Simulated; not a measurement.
# GaP (F-43m): settings compared

One crystal, GaP, is run at these levels: B3LYP, PBEsol0, LDA, PBE, r2SCAN; tasks: band structure, Born charges and dielectric tensor, phonons.

Everything below comes from runs of the program. Logs are shortened: lines on timing, memory, paths and dates and some standing lists are left out, and cuts for length are marked.

**What was measured.**

From “Stacking defects in GaP nanowires: Electronic structure and optical properties”, 2018, arxiv:1810.01194, for a bulk crystal of GaP at 10 K: band gap 2.34 eV (indirect).

The results are compared with them further down.

### Step 1. Starting point

It takes space group F-43m (No. 216, cubic). The conventional cell has a = 5.451 Å, b = 5.451 Å, c = 5.451 Å, α = 90.00°, β = 90.00°, γ = 90.00°. Ga (site symmetry -43m) has 4 P at 2.36 Å as nearest neighbours. P (site symmetry -43m) has 4 Ga at 2.36 Å as nearest neighbours.

### Step 2. Band structure, B3LYP

Contents of input.yaml:

```yaml
crystal:
  lattice:
    - [0.0, 2.72525, 2.72525]
    - [2.72525, 0.0, 2.72525]
    - [2.72525, 2.72525, 0.0]
  atoms:
    - { symbol: Ga, position: [0.0, 0.0, 0.0] }
    - { symbol: P, position: [0.75, 0.75, 0.75] }
hamiltonian:
  xc: b3lyp
  pseudopotentials: { kind: paw }
kpoints:
  mp_grid: { grid: [4, 4, 4] }
  band_path:
    path:
      - [[0.0, 0.0, 0.0], [0.5, 0.0, 0.5], [0.5, 0.25, 0.75], [0.375, 0.375, 0.75], [0.0, 0.0, 0.0], [0.5, 0.5, 0.5], [0.625, 0.25, 0.625], [0.5, 0.25, 0.75], [0.5, 0.5, 0.5], [0.375, 0.375, 0.75]]
      - [[0.625, 0.25, 0.625], [0.5, 0.0, 0.5]]
    npoints: 4
scf:
  occupations: { method: fermi_dirac, width: 0.05 }
  n_extra_bands: 6
output:
  forces: true
  stress: true
  eigenvalues: true
  fatbands: false
```

Potentials or basis: built-in PAW.

Started as:

```sh
dft run input.yaml --threads 2 --pin off --max-ram 5632MiB --backend cpu --events-out ev --progress --plain --runs-dir out
```

The log of the run:

```text
Warning: output.stress: scf.convergence.dr2_threshold = 1e-7 eV (the SCF's general default) is looser than the 2e-10 eV advised for a printed stress (1e-10 eV for each atom of the cell: 2). What an SCF threshold leaves in a stress goes as its square root, and in the free energy as the threshold itself, and one threshold admits the most on a small cell: of the crystals measured, under no hybrid functional and no lock of the moments, on runs that ended without the residual-converged pass, on stresses that held no estimate of that error, the worst erred by over 100 MPa in a component at 1e-7 eV an atom and by under 5 at 1e-10. Set scf.convergence.dr2_threshold to 2e-10 eV or tighter. The threshold is an SCF's pass mark: one that does not reach it within its budget of iterations ends unconverged, or closes short of it on a stop that the run arms, and scf.convergence.dr2_threshold's page says what that costs each kind of run
Warning: output.stress: scf.exx.energy_threshold = 1e-6 eV is looser than the 2e-8 eV advised for a stress under a hybrid functional (1e-8 eV for each atom of the cell: 2). Every SCF of the exchange loop can meet its threshold on dr2 while the loop round them stops early: no threshold on dr2 bounds what that leaves in the stress. Set scf.exx.energy_threshold to 2e-8 eV or tighter. The threshold is the loop's pass mark: a loop that does not reach it within its budget of cycles ends unconverged, and scf.exx.energy_threshold's page has the law
Warning: RAYON_NUM_THREADS=2 ignored (pool sized by the plan → 2); use --threads N
scf.n_extra_bands = 6 over 9 filled bands (N_el = 18.0): the run solves 15 bands
Engine: dft, x86_64-unknown-linux-gnu
Pseudopotentials: kind: paw
Pseudopotential: Ga, paw, valence charge 13, recommended cutoff 420 eV (normal), Ga.paw
Pseudopotential: P, paw, valence charge 5, recommended cutoff 420 eV (normal), P.paw
Functional definition: B3LYP
  parameter a0 = 0.2
  parameter ax = 0.72
  parameter ac = 0.81
  exchange = (1 - a0 - ax)*slater_x + ax*b88_x + a0*exact_x
  correlation = (1 - ac)*vwn_rpa_c + ac*lyp_c
Crystal: 2 atoms, lattice volume = 40.481 Å³
Basis set: ecut = 420 eV, 749 PW (Γ), exchange–correlation on 54×54×54 points (8 copies of the dense FFT grid, shifted against one another)
Bands: 15, of which v1, the nominal top of the filled ones, is band 9 counted from 1 (8 counted from 0)
Symmetry: 24 space group operations
Space group: F-43m (ITA 216), of the structure as read, at distance tolerance 3.4e-5 Å
k-points: 8 of 64 (time reversal used)
Non-local potential: Ga, projectors of the file, l = 0: 2, l = 1: 2, l = 2: 3, l = 3: 1
Non-local potential: P, projectors of the file, l = 0: 2, l = 1: 2, l = 2: 2
PAW form: soft (Blöchl's): semilocal exchange-correlation on the pseudo side does not see the compensation charge
PAW frozen core: Ga, regenerated for the run's functional, and the local potential with it (the file was generated under x = pbe(κ = 0.804, μ = 0.2195149727645171), c = pbe(β = 0.06672455060314922))
PAW frozen core: P, regenerated for the run's functional, and the local potential with it (the file was generated under x = pbe(κ = 0.804, μ = 0.2195149727645171), c = pbe(β = 0.06672455060314922))
PAW one-centre angular grid: Ga, 590 points (default); XC on 64 Gauss nodes
PAW one-centre angular grid: P, 110 points (default); XC on 64 Gauss nodes
Initial density: superposition of atomic densities (neutral atoms: chi_scale 0, normalization atom), corrected by the library's trained network
Initial wavefunctions: pseudopotential atomic-orbital guess
Functional: x = 0.1 slater + 0.9 b88, c = 0.19 vwn_rpa + 0.81 lyp, warm-up for x = 0.08 slater + 0.72 b88 + 0.2 exact, c = 0.19 vwn_rpa + 0.81 lyp
SCF iter   1: F=—  HF=-4550.759288 eV  |F-HF|=—  |Δ(HF+E_count)|=         —  Δρ=5.99e-3  dr2=2.11e-2  ethr=1.77e-3  ⟨swp⟩=10.6  Hψ=582  notcnv=0
preconditioner: auto → none  [insulator: Δε(μ)=1.690 eV  Ē_g=17.414 eV  σ=0.050 eV  W_gap=1.00  n_scr=14 (ndim 8)  ℏωp=24.8 eV  f_vac=0.011  D(μ)=0.00/eV (n_scr^D=0)]
iter 2 solved again at ethr=8.47e-6 eV; its pass at ethr=1.17e-4 eV (dr2=1.52e-3 eV) is discarded
SCF iter   2: F=—  HF=-4550.751263 eV  |F-HF|=—  |Δ(HF+E_count)|=   8.03e-3  Δρ=1.89e-3  dr2=1.53e-3  ethr=8.47e-6  ⟨swp⟩=2.5  Hψ=519  notcnv=0  defer=1
SCF iter   3: F=-4550.750649 eV  HF=-4550.750722 eV  |F-HF|=7.27e-5  |Δ(HF+E_count)|=   5.40e-4  Δρ=6.60e-4  dr2=1.08e-4  ethr=8.47e-6  ⟨swp⟩=2.4  Hψ=198  notcnv=0
SCF 1 stopped early in 3 iterations: F = -4550.750649 eV  dr2 = 1.08e-4
Initial density: handed on by an earlier stage of this run
Initial wavefunctions: those handed on with the density
Functional: x = 0.08 slater + 0.72 b88 + 0.2 exact, c = 0.19 vwn_rpa + 0.81 lyp
Frozen-core exchange: fock
SCF iter   1: F=—  HF=-4552.580490 eV  |F-HF|=—  |Δ(HF+E_count)|=         —  Δρ=9.73e-3  dr2=1.55e-2  ethr=5.99e-6  ⟨swp⟩=5.4  Hψ=527  notcnv=0
preconditioner: auto → none  [insulator: Δε(μ)=2.857 eV  Ē_g=20.303 eV  σ=0.050 eV  W_gap=1.00  n_scr=14 (ndim 8)  ℏωp=24.8 eV  f_vac=0.019  D(μ)=0.00/eV (n_scr^D=0)]
SCF iter   2: F=—  HF=-4552.573720 eV  |F-HF|=—  |Δ(HF+E_count)|=   6.77e-3  Δρ=1.99e-3  dr2=1.48e-3  ethr=5.99e-6  ⟨swp⟩=4.0  Hψ=358  notcnv=0
SCF iter   3: F=—  HF=-4552.578358 eV  |F-HF|=—  |Δ(HF+E_count)|=   4.64e-3  Δρ=2.49e-3  dr2=9.16e-4  ethr=4.99e-6  ⟨swp⟩=4.0  Hψ=311  notcnv=0
SCF iter   4: F=—  HF=-4552.578301 eV  |F-HF|=—  |Δ(HF+E_count)|=   5.73e-5  Δρ=9.62e-4  dr2=1.90e-4  ethr=4.71e-6  ⟨swp⟩=2.0  Hψ=192  notcnv=0
SCF iter   5: F=—  HF=-4552.578310 eV  |F-HF|=—  |Δ(HF+E_count)|=   9.48e-6  Δρ=5.81e-5  dr2=1.04e-5  ethr=6.82e-7  ⟨swp⟩=2.4  Hψ=195  notcnv=0
SCF iter   6: F=-4552.578416 eV  HF=-4552.578422 eV  |F-HF|=5.67e-6  |Δ(HF+E_count)|=   1.12e-4  Δρ=1.01e-4  dr2=1.68e-6  ethr=1.16e-8  ⟨swp⟩=4.0  Hψ=388  notcnv=0
SCF 2 stopped early in 6 iterations: F = -4552.578416 eV  dr2 = 1.68e-6
hybrid outer 1: dexx = +5.612e-3 eV, tail = 2.40e-5 eV
Frozen-core exchange: fock
SCF iter   1: F=—  HF=-4552.578364 eV  |F-HF|=—  |Δ(HF+E_count)|=         —  Δρ=4.31e-5  dr2=8.91e-7  ethr=6.66e-7  ⟨swp⟩=3.6  Hψ=265  notcnv=0
preconditioner: auto → none  [insulator: Δε(μ)=2.896 eV  Ē_g=20.169 eV  σ=0.050 eV  W_gap=1.00  n_scr=14 (ndim 8)  ℏωp=24.8 eV  f_vac=0.019  D(μ)=0.00/eV (n_scr^D=0)]
SCF iter   2: F=—  HF=-4552.578365 eV  |F-HF|=—  |Δ(HF+E_count)|=   5.85e-7  Δρ=1.59e-5  dr2=1.16e-7  ethr=4.22e-9  ⟨swp⟩=4.0  Hψ=304  notcnv=0
SCF iter   3: F=—  HF=-4552.578365 eV  |F-HF|=—  |Δ(HF+E_count)|=   4.80e-7  Δρ=9.72e-6  dr2=3.30e-8  ethr=3.29e-10  ⟨swp⟩=4.0  Hψ=316  notcnv=0
SCF iter   4: F=—  HF=-4552.578365 eV  |F-HF|=—  |Δ(HF+E_count)|=   3.69e-8  Δρ=2.99e-6  dr2=4.06e-9  ethr=1.56e-10  ⟨swp⟩=3.5  Hψ=258  notcnv=0
SCF iter   5: F=—  HF=-4552.578365 eV  |F-HF|=—  |Δ(HF+E_count)|=  3.76e-10  Δρ=2.72e-6  dr2=3.62e-9  ethr=1.29e-11  ⟨swp⟩=2.8  Hψ=240  notcnv=0
SCF iter   6: F=-4552.578365 eV  HF=-4552.578365 eV  |F-HF|=2.64e-10  |Δ(HF+E_count)|=   2.17e-9  Δρ=9.60e-7  dr2=2.08e-9  ethr=1.05e-11  ⟨swp⟩=3.0  Hψ=238  notcnv=0
SCF 3 converged in 6 iterations: F = -4552.578365 eV  dr2 = 2.08e-9
  Residual-converged pass: ⟨swp⟩=2.4  Hψ=191  notcnv=0  max |occ|·‖R‖ = 2.4e-6 eV (tolerance 2.4e-6 eV)  dr2=2.09e-9  dr2_onsite=4.72e-10  max |Δocc| = 4.0e-22
hybrid outer 2: dexx = +4.793e-7 eV, tail = 8.94e-9 eV, Δε = 5.31e-3 eV (about 1.36e-4 eV left of the loop's levels)
NSCF: frozen V_eff on 42 k-points
hybrid SCF converged: 2 outer / 12 inner (+3 warm-up), last move |dexx| = 4.79e-7 eV, tail = 8.94e-9 eV
Stability not checked: this state was not tested for a lower state beside it, because the functional holds exact exchange (a hybrid, or Hartree-Fock), whose exchange loop this test does not read (fock_operator; see scf.lower_state_search)
Free energy (F): -4552.578365 eV
Frozen-core exchange: fock
Harris-Foulkes:  -4552.578365 eV  (|F-HF|=2.64e-10)
Internal energy: -4552.578365 eV  (E = F + TS)
E sigma→0 (E₀):  -4552.578365 eV
Fermi energy:    8.101393 eV
--- Per-component energies (eV) ---
  E_band       = -91.341945
  E_kinetic    = 187.198920
  E_local      = -2204.473710  (includes V_loc(G=0)·N_el)
  E_nonlocal   = 458.051435
  E_hartree    = 1023.896010
  E_xc         = -106.668192
  E_vxc        = -95.869780  (∫ρ·V_xc dr)
  E_exx        = -50.994512  (= α·E_x^exact, valence–valence)
  E_paw        = -2547.079413  (= ΣΔE_a)
  E_vpaw       = -382.050306  (= ΣTr[D̂ρ^β])
  E_aug_tail   = -0.000117  (compensation charges beyond the density's cutoff)
  E_ewald      = -1312.644944
  E_core_change = 0.136157  (= ΣΔE_core)
  E_smearing   = -0.000000  (= −TS)
  E_closure    = -0.000000  (closes the sum)
  Σ components = -4552.578365   (vs F -4552.578365, Δ=0.00e0)
--- Forces (eV/Å), atoms counted from 1 ---
  atom   1  Ga    -0.00000000     0.00000000    -0.00000000
  atom   2  P      0.00000000    -0.00000000     0.00000000
  max |Σ_I F_I| component: 1.67e-16 eV/Å
--- Stress (GPa, compression-positive) ---
        4.165228      -0.000000      -0.000000
        0.000000       4.165228       0.000000
       -0.000000       0.000000       4.165228
  P = ⅓ Tr σ = 4.1652 GPa (41.652 kbar)
--- Band table (eV; the first three rows and the last of 8) ---
  k-point 0: bands = ["-10.1198", "-10.1198", "-10.1198", "-10.0197", "-10.0197", "-6.8831", "6.6730", "6.6730", "6.6730", "9.7401", "11.8824", "11.8824", "11.8824", "17.0704", "18.0209"]
  k-point 1: bands = ["-10.1489", "-10.1063", "-10.1063", "-10.0189", "-10.0189", "-6.0703", "2.5390", "5.9770", "5.9770", "10.0882", "12.7916", "12.7916", "14.4814", "17.1915", "17.1915"]
  k-point 2: bands = ["-10.1765", "-10.0965", "-10.0965", "-10.0143", "-10.0143", "-4.7156", "-0.4637", "5.4753", "5.4753", "9.5760", "12.7776", "12.7776", "16.5387", "19.2293", "20.0251"]
  k-point 7: bands = ["-10.1930", "-10.0850", "-10.0642", "-10.0340", "-10.0122", "-3.6623", "-0.3991", "2.8956", "3.0847", "12.7444", "12.9878", "14.2386", "14.2521", "19.9720", "20.2423"]
```

It took 2.4 min on 2 threads of Intel Xeon at 2.50GHz (Skylake/Cascade Lake), shared host; peak memory 0.59 GiB.

Results:

- Free energy: -4552.5784 eV
- Pressure: 4.2 GPa
- Band gap on the k mesh: 2.90 eV, indirect (least direct gap 3.07 eV)
- Band gap along the path: 2.88 eV, indirect (least direct gap 3.07 eV)

Levels at the corners of the path, in eV from the valence-band top:
```csv
point,band 6,band 7,band 8,band 9,band 10,band 11,band 12,band 13
Γ,-13.56,0.00,0.00,0.00,3.07,5.21,5.21,5.21
X,-10.42,-7.30,-2.87,-2.87,2.90,3.09,12.32,12.32
W,-10.34,-7.07,-3.78,-3.59,6.07,6.31,7.57,7.58
K,-10.47,-7.06,-4.17,-2.41,3.46,6.22,9.84,9.84
Γ,-13.56,0.00,0.00,0.00,3.07,5.21,5.21,5.21
L,-11.39,-7.14,-1.20,-1.20,2.90,6.10,6.10,9.87
U,-10.47,-7.06,-4.17,-2.41,3.46,6.22,9.84,9.84
W,-10.34,-7.07,-3.78,-3.59,6.07,6.31,7.57,7.58
L,-11.39,-7.14,-1.20,-1.20,2.90,6.10,6.10,9.87
K,-10.47,-7.06,-4.17,-2.41,3.46,6.22,9.84,9.84
U,-10.47,-7.06,-4.17,-2.41,3.46,6.22,9.84,9.84
X,-10.42,-7.30,-2.87,-2.87,2.90,3.09,12.32,12.32
```

Caveat: the k mesh is coarse (spacing up to 0.50 Å⁻¹), so the values aren't converged, least of all with exact exchange; the PAW data sets come from PBE, with cores solved anew for the run's functional, which leaves a small shift of forces and pressure; the thresholds are loose for stress.

(Part 1 of 3 ends here.)
